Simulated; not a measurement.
What DFT gives for ScCuO$_{2}$

```yaml
crystal:
  lattice:
    - [3.22799, 0.00000, 0.00000]
    - [-1.61400, 2.79552, 0.00000]
    - [0.00000, 0.00000, 11.33751]
  atoms:
    - { symbol: Sc, position: [0.00000, 0.00000, 0.00000] }
    - { symbol: Sc, position: [0.00000, 0.00000, 0.50000] }
    - { symbol: O, position: [0.33330, 0.66670, 0.08940] }
    - { symbol: O, position: [0.66660, 0.33330, 0.58940] }
    - { symbol: O, position: [0.33330, 0.66670, 0.41060] }
    - { symbol: O, position: [0.66670, 0.33340, 0.91060] }
    - { symbol: Cu, position: [0.33330, 0.66670, 0.25000] }
    - { symbol: Cu, position: [0.66660, 0.33330, 0.75000] }
```

Level: r2SCAN, with U_eff = 3.48 eV on Cu d, U_eff = 1.27 eV on O p (all-electron-ortho-atomic projectors), no spin polarisation; 500 eV; 9×9×3 Γ-centred mesh; cold occupations (width 0.0184 eV); the program, fixed geometry.

Give the Bader charges.

Bader charges in e: Sc +2.13, Cu +0.58, O -1.36. In the mean Sc gives up most and O takes most.

Which atom feels the largest force, and which way?

The largest is on O3 (and as large on other atoms): 0.23 eV/Å, components (0.00, 0.00, -0.23). It makes 180° with the line to a nearest neighbour, Cu7 at 1.82 Å, pointing away from it.

Is the cell too large or too small?

The pressure is 0.3 GPa (compression positive), so with the atoms held at these fractions the cell is close to zero pressure. The principal stresses -0.9, -0.9, 2.7 GPa differ, so its shape would change too.

What do density and ELF say about some of the short contacts?

O–Cu at 1.82 Å: least valence density 0.86 e/Å³ and ELF 0.22 there. Sc–O at 2.12 Å: least valence density 0.47 e/Å³ and ELF 0.14 there. These are pseudo-fields; inside the PAW spheres they differ from the all-electron ones.

Is there a gap, and of what kind?

The gap is 3.13 eV, indirect (the least direct gap found is 3.18 eV).

Which orbitals make up the band edges?

Within 0.7 eV of the edges, the states project mainly on Cu d (65 %), O p (17 %) and Cu s (14 %) below the gap and on Sc d (55 %) and Cu s (14 %) above it.

Origin: a database entry at a rescaled volume.

Run time: the run behind this (8 atoms in its input) needed 1.7 min (wall time) on one thread (processor not recorded). The program was a development build.
